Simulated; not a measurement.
# InP: In on a P site

The calculation used DFT PBE, scalar-relativistic, plane waves, PAW. Run with 420 eV cutoff, 4×4×4 k-mesh, Gaussian smearing of 0.02 eV, collinear spin in charge -1 alone.

Host crystal, relaxed:

```
CELL_PARAMETERS angstrom
0.00000 2.97989 2.97989
2.97989 0.00000 2.97989
2.97989 2.97989 0.00000
ATOMIC_POSITIONS crystal
In 0.00000 0.00000 0.00000
P 0.25000 0.25000 0.25000
```

Supercell of 16 atoms, rows in host cell vectors: 0 -2 2; 0 0 2; -2 0 2. Atoms relax at the host's cell, keeping the symmetry that the supercell leaves at the site. The cell is small, so energies carry finite-size errors of tenths of an eV. The host's Kohn–Sham gap is 0.44 eV. Atoms are taken from and returned to the elements' standard states. Charged cells are corrected for image charges with the computed static dielectric tensor (mean 15.1) and aligned with the host's potential at far atoms (alignment terms reach 0.63 eV; the program doubts the alignment in some charges, where it is up to 0.63 eV). No band-filling term is added, and the Fermi level counts from the host's valence band top.

Starting moments were lost in some runs.

Defect: In on a P site at (0.250, 0.250, 0.250) of the host cell.

Q: What is the formation energy of the neutral defect?

A: 2.41 eV.

Q: Does the neutral defect carry a moment, and how do its surroundings relax?

A: The neutral run had no spin polarisation, so a moment wasn't tested. The nearest neighbours before are 4 In at 2.58 Å; after relaxation the atoms near the site are 4 In at 2.71 Å; the largest move is 0.13 Å.

Q: Charges 0, -1, -2 were computed. Which is stable where in the gap?

A: Among the charges computed the stable one is 0 at the valence band top and stays so across the gap. In charge -1, -2 the extra carrier would gain by moving to a band edge of the host, so it isn't bound in the gap. In charge 0, -1, -2 the cell has partly filled bands: a level of the defect may be part filled, the carrier may sit in the host's bands, or levels may cross between the k points, so transitions that involve it are doubtful. Levels between neighbouring charges: (0/-1) 1.11 eV, (-1/-2) 1.63 eV.

Cost: 4 runs of about 16 core-minutes in all, on Arm Neoverse V1 (shared hosts).